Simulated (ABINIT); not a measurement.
Runs of ABINIT 10.8.3 (patched build) on TiS2. The structure is trigonal, space group P-3m1 (No. 164). Conventional cell: a = 3.412 Å, b = 3.412 Å, c = 5.695 Å, α = 90.00°, β = 90.00°, γ = 120.00°. Ti (site symmetry -3m) is surrounded by 6 S at 2.43 Å. S (site symmetry 3m) has 3 Ti at 2.43 Å as nearest neighbours. 

```csv
task,level,k mesh,mesh quality,gap on the mesh (eV),pressure (GPa),largest force (eV/Å)
band structure,RPBE,9 × 9 × 5,not flagged,none,(a),0.07
band structure,BP86,9 × 9 × 5,not flagged,none,(c),0.11
band structure,BLYP,9 × 9 × 5,not flagged,none,5.2,0.03
single point,PBE,5 × 5 × 3,coarse,none,(b),0.10
band structure,rPW86PBE,9 × 9 × 5,not flagged,none,4.1,0.07
```

Alike in all rows: potentials or basis JTH PAW PBE v2.0; no spin polarisation; cell as given; cutoff (eV) 544; smearing fermi-dirac 0.05 eV.

Q: Estimate the missing entries.

A: (a) 3.1; (b) 0.6; (c) 1.0.

Caveats: some runs use coarse meshes; the PAW data sets were made with another functional, which shifts forces and pressure a little (some runs).

A gap of «none» marks a metal or a gap under the smearing width.

Wall time of the runs with 3 atoms in the input: PBE single point, 20 s; RPBE band structure, 90 s; rPW86PBE band structure, 1.8 min; BLYP band structure, 1.9 min; BP86 band structure, 1.9 min. They ran on one thread of Arm Neoverse V2. This isn't a like-for-like benchmark. The hosts were shared with other jobs, which can slow a run.
